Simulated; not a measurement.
Relax this structure to zero stress and force, keeping its symmetry:

```
Ga P As
1.0
     1.96511    1.13456    6.41726
    -1.96511    1.13456    6.41726
     0.00000   -2.26911    6.41726
Ga P As
2 1 1
Direct
  0.99756 0.99756 0.99756
  0.50249 0.50249 0.50249
  0.62502 0.62502 0.62502
  0.12493 0.12493 0.12493
```

The calculation used DFT PBE, scalar-relativistic, plane waves, PAW.

Cutoff 420 eV; k points 12×12×12 on the computed 4-atom cell (Γ-centred); Gaussian smearing, width 0.02 eV; no spin polarisation.

Question: What does it relax to?

Answer: The volume rises by 0.78 Å³/atom to 22.24 Å³/atom, and the energy falls by 6.3 meV/atom. Final structure:
```xyz
4
Lattice="1.9882 1.1479 6.4981 -1.9882 1.1479 6.4981 0.0000 -2.2957 6.4981" Properties=species:S:1:pos:R:3 pbc="T T T"
Ga    0.0000    0.0000   19.4448
Ga    0.0000    0.0000    9.7985
P     0.0000    0.0000   12.1848
As    0.0000    0.0000    2.4339
```

A run of the PBE cell relaxation behind this (4 atoms in its input) took 1.9 min of wall time on one thread of Arm Neoverse V1. The host was shared with other jobs. The program was a development build.
